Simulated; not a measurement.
## How far is PAW off for Co$_{2}$C?

```
CELL_PARAMETERS angstrom
4.37070 0.00000 0.00000
0.00000 4.44650 0.00000
0.00000 0.00000 2.89690
ATOMIC_POSITIONS crystal
Co 0.74200 0.65300 0.00000
Co 0.24200 0.84700 0.50000
Co 0.25800 0.34700 0.00000
Co 0.75800 0.15300 0.50000
C 0.00000 0.00000 0.00000
C 0.50000 0.50000 0.50000
```

Atom numbers follow the list: Co1, Co2, Co3, Co4, C5, C6.

The geometry is COD entry 1528415, unchecked; take it as a test cell.

Methods: DFT, PBE, PAW with the program's default frozen-core files, scalar-relativistic; DFT, PBE, all-electron LAPW, scalar-relativistic.

For PAW: a Γ-centred 8×8×12 k mesh, Fermi–Dirac smearing of 0.08 eV, cutoff 420 eV, spin-polarised from start moments Co1 2, Co2 2, Co3 2, Co4 2 μB (the moments died away, and the run ended non-magnetic). LAPW targets a basis error of 1 meV/atom. The runs share mesh, smearing and spin set-up. Plane-wave (PAW) pressures include the program's estimate of the Pulay term.

Stress and pressure are positive in compression.

Levels count from the Fermi level.

| quantity | PAW | LAPW |
| --- | --- | --- |
| pressure (GPa) | -7.78 | -7.84 |
| stress xx (GPa) | -6.98 | -7.00 |
| stress yy (GPa) | -8.34 | -8.43 |
| stress zz (GPa) | -8.03 | -8.08 |
| force on Co1, x (eV/Å) | -0.192 | -0.191 |
| highest filled level at Y (eV) | -0.475 | -0.476 |
| lowest empty level at Y (eV) | 0.775 | 0.782 |
| highest filled level at T (eV) | -0.094 | -0.102 |
| lowest empty level at T (eV) | 0.147 | 0.149 |
| highest filled level at Z (eV) | -0.296 | -0.303 |
| lowest empty level at Z (eV) | 1.199 | 1.206 |

PAW's pressure differs from the LAPW value by +0.05 GPa.

Time and hardware: of two timed runs behind this (inputs of 6 atoms), the shorter needed 8.1 min of wall time and the longer 11 min, on 2 threads (processor not recorded). The program was a development build.
